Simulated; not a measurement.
# NiTe: the cost of one run

Computed with an electronic-structure code (DFT PBE+U (U_eff = 4 eV on Ni d), plane waves, PAW, unless a step's input says otherwise).

4 further runs of the same task are left out: 4 that didn't finish. Runs told in other sessions of the task aren't counted.

## (1) The system as given

It takes space group P6_3/mmc (No. 194, hexagonal). Conventional cell: a = 3.957 Å, b = 3.957 Å, c = 5.354 Å, α = 90.00°, β = 90.00°, γ = 120.00°. Ni (site symmetry -3m) is surrounded by 6 Te at 2.65 Å and 2 Ni at 2.68 Å. Around Te (site symmetry -6m2) lie 6 Ni at 2.65 Å.

As a file:

```
Ni Te
1.0
     3.95700    0.00000    0.00000
    -1.97850    3.42686    0.00000
     0.00000    0.00000   10.70800
Ni Te
4 4
Cartesian
  0.0000 0.0000 0.0000
  0.0000 0.0000 2.6770
  0.0000 0.0000 5.3540
  0.0000 0.0000 8.0310
  0.0000 2.2846 1.3385
  1.9785 1.1423 4.0155
  0.0000 2.2846 6.6925
  1.9785 1.1423 9.3695
```

Magnetic order typed: antiferromagnetic, doubled cell 0 0 1/2.

## (2) From atoms, symmetry kept, no search

The input, input.yaml:

```yaml
crystal:
  lattice:
    - [3.95699875, 0.0, 0.0]
    - [-1.97849938, 3.42686144, 0.0]
    - [0.0, 0.0, 10.70799958]
  atoms:
    - { symbol: Ni, position: [0.0, 0.0, 0.0], spin: 2.0 }
    - { symbol: Ni, position: [0.0, 0.0, 0.25], spin: 2.0 }
    - { symbol: Te, position: [0.3333333333, 0.6666666667, 0.125] }
    - { symbol: Te, position: [0.6666666667, 0.3333333333, 0.375] }
    - { symbol: Ni, position: [0.0, 0.0, 0.5], spin: -2.0 }
    - { symbol: Ni, position: [0.0, 0.0, 0.75], spin: -2.0 }
    - { symbol: Te, position: [0.3333333333, 0.6666666667, 0.625] }
    - { symbol: Te, position: [0.6666666667, 0.3333333333, 0.875] }
basis:
  ecutwfc: 420
  ecutrho_ratio: 4
kpoints:
  mp_grid: { grid: [6, 6, 2] }
hamiltonian:
  xc: pbe
  hubbard:
    sites:
      - { site: 0, l: d, u_eff: 4.0 }
      - { site: 1, l: d, u_eff: 4.0 }
      - { site: 4, l: d, u_eff: 4.0 }
      - { site: 5, l: d, u_eff: 4.0 }
scf:
  occupations: { method: gaussian, width: 0.05 }
  lower_state_search: "off"
  max_iter: 150
output:
  forces: true
  stress: true
  eigenvalues: true
  populations: true
  hubbard:
    sites:
      - { site: 0, l: d }
      - { site: 1, l: d }
      - { site: 4, l: d }
      - { site: 5, l: d }
magnetization:
  spin_polarized: true
```

Run with:

```
> dft run input.yaml --threads 4 --pin off --max-ram 6144MiB --backend cpu --events-out ev --progress --plain --runs-dir out
```

Q: Estimate wall time and peak memory on 4 threads of Arm Neoverse V2, shared host.

About 11 s, with a peak of 0.73 GiB.
